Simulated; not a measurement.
## YbI2: single point with PBEsol

Crystal: YbI2.

```
Yb I
1.0
     4.49570    0.00000    0.00000
    -2.24785    3.89339    0.00000
     0.00000    0.00000    7.69703
Yb I
1 2
Direct
  0.00000 0.00000 0.00000
  0.66667 0.33333 0.23088
  0.33333 0.66667 0.76912
```

The cell comes from a database or a generator and needn't be the stable form of this composition.

```yaml
Program: an electronic-structure code
Task: single point
Functional: PBEsol
Potentials_or_basis: built-in PAW
Cutoff: "420 eV (not typed: the program's choice for these potentials)"
k_mesh: 6 × 6 × 3
Occupations: fermi-dirac, width 0.05 eV
Spin: collinear spin, program default start
Fixed_moment: 0 μB
```

* Pressure: -1.3 GPa
* Largest force: 0.190 eV/Å
* Net moment: 0.00 μB per cell
* Absolute moment: 0.00 μB per cell

Forces on the atoms (eV/Å):
```
Yb   0.000  0.000  0.000
I    0.000  0.000 -0.190
I    0.000  0.000  0.190
```

Stress tensor (GPa, compression positive):
```
-1.38  0.00  0.00
 0.00 -1.38  0.00
 0.00  0.00 -1.00
```

Run time: 4.3 s on 2 threads of AMD EPYC 7R43 64-Core Processor (Zen 3), with other jobs on the host, peak memory 0.54 GiB.

Caveat: this functional lacks dispersion, which binds the layers, so the pressure and a relaxed spacing across them are unreliable; the total moment is fixed, so each spin has its own Fermi level; the PAW data sets come from PBE, with cores solved anew for the run's functional, which leaves a small shift of forces and pressure; the thresholds are loose for stress. The state reached can hang on the start; a lower one may exist.
